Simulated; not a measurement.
# What DFT gives for CaGaN

```
CELL_PARAMETERS angstrom
3.54132 0.00000 0.00000
0.00000 3.54132 0.00000
0.00000 0.00000 7.49729
ATOMIC_POSITIONS crystal
Ga 0.00000 0.50000 0.08390
Ga 0.50000 0.00000 0.91610
Ca 0.00000 0.50000 0.65030
Ca 0.50000 0.00000 0.34970
N 0.00000 0.50000 0.33000
N 0.50000 0.00000 0.67000
```

Single point with PBE, no spin polarisation. Cutoff 420 eV, PAW datasets, 7×7×4 Γ-centred k mesh, gaussian filling (width 0.0125 eV).

Problem. Is the cell too large or too small?

Solution. The pressure is 3.1 GPa (compression positive), so with the atoms held at these fractions the cell would first expand. The principal stresses 2.7, 2.7, 3.9 GPa differ, so its shape would change too.

Problem. Give the Bader charges.

Solution. Bader charges in e: Ca +1.41, Ga +0.28, N -1.69. In the mean Ca gives up most and N takes most.

Problem. Is it stable against the elements?

Solution. -0.70 eV an atom against the elements' usual phases (free molecules for gases, crystals otherwise, with no correction for O₂ or N₂), so it is bound against them; other compounds may still compete. Relaxing would lower it.

Problem. Which atom feels the largest force, and which way?

Solution. The largest is on Ga1 (and as large on other atoms): 0.23 eV/Å, components (0.00, 0.00, -0.23). It makes 180° with the line to a nearest neighbour, N5 at 1.85 Å, pointing away from it.

Problem. What do density and ELF say about some of the short contacts?

Solution. Ga–N at 1.85 Å: least valence density 0.88 e/Å³ and ELF 0.41 there. Ca–N at 2.40 Å: least valence density 0.27 e/Å³ and ELF 0.11 there. These are pseudo-fields; inside the PAW spheres they differ from the all-electron ones.

Problem. Is there a gap?

Solution. It is a metal, with about 0.83 states/eV a cell as the mean within 0.25 eV of the Fermi level, mostly Ga p (40 %) and N p (35 %).

Origin: a database entry at a rescaled volume.

Cost: the run behind this (6 atoms in its input) took 55 s of wall time on one thread (processor not recorded). The program was a development build.
